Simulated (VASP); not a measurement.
NiO2: single point with PBE+U

The system is NiO2.

```
CELL_PARAMETERS angstrom
1.39939 2.42382 0.00000
-4.19817 2.42382 0.00000
0.00000 0.00000 4.61827
ATOMIC_POSITIONS crystal
Ni 0.00000 0.00000 0.50000
Ni 0.50000 0.50000 0.50000
O 0.50000 0.16667 0.29396
O 0.00000 0.66667 0.29396
O 0.50000 0.83333 0.70604
O 0.00000 0.33333 0.70604
```

The cell comes from a database or a generator and needn't be the stable form of this composition.

```
Program             : VASP 6.6.1
Task                : single point
Functional          : PBE
Potentials or basis : VASP PAW PBE potentials, release 64 (Ni, O)
Cutoff              : 520 eV
k mesh              : 7 × 4 × 5
Occupations         : fermi-dirac, width 0.05 eV
Spin                : collinear spin, ferromagnetic start
Starting moments    : [2.5, 2.5, 0.0, 0.0, 0.0, 0.0] μB
Hubbard terms       : Ni d U = 6 eV
```

```json
{
 "Pressure": "-4.5 GPa",
 "Largest force": "0.387 eV/Å",
 "Band gap on the k mesh": "1.28 eV",
 "Net moment": "0.00 μB per cell",
 "Valence electrons inside the program's atomic spheres": "Ni 9.63; O 4.91"
}
```

Forces in eV/Å, atoms in the order of the input:
```
Ni   0.000  0.000  0.000
Ni   0.000  0.000  0.000
O    0.000  0.000  0.387
O    0.000  0.000  0.387
O    0.000  0.000 -0.387
O    0.000  0.000 -0.387
```

Stress tensor (GPa, compression positive):
```
-5.71 -0.01  0.00
-0.01 -5.72  0.00
 0.00  0.00 -2.17
```

Levels at points of the mesh, in eV from the valence-band top:
Spin up:
```tsv
k point	band 18	band 19	band 20	band 21	band 22	band 23	band 24	band 25	band 26	band 27
(0.00, 0.00, 0.00)	-1.63	-1.41	-0.52	-0.52	-0.20	1.87	2.49	2.52	2.52	8.32
(0.00, 0.50, 0.00)	-1.32	-0.94	-0.94	-0.19	-0.19	1.58	1.58	2.42	2.42	10.56
```
Spin down:
| k point | band 19 | band 20 | band 21 | band 22 | band 23 | band 24 | band 25 | band 26 |
| --- | --- | --- | --- | --- | --- | --- | --- | --- |
| (0.00, 0.00, 0.00) | -1.41 | -0.52 | -0.52 | -0.20 | 1.87 | 2.50 | 2.52 | 2.52 |
| (0.00, 0.50, 0.00) | -0.94 | -0.94 | -0.19 | -0.19 | 1.58 | 1.58 | 2.42 | 2.42 |

Eigenvalues of the final occupation matrices:
```
    site  spin  trace               eigenvalues
site 1 d     1   4.20  0.61 0.61 0.99 1.00 1.00
site 1 d     2   4.20  0.61 0.61 0.99 1.00 1.00
site 2 d     1   4.20  0.61 0.61 0.99 1.00 1.00
site 2 d     2   4.20  0.61 0.61 0.99 1.00 1.00
```

Run time: 5.7 min on 1 thread of Intel(R) Xeon(R) Platinum 8488C (Sapphire Rapids), with other jobs on the host, peak memory 0.27 GiB.

Caveat: the starting moments collapsed, and a magnetic state may lie lower; an odd mesh through Γ misses points on the zone boundary, where band edges often lie.
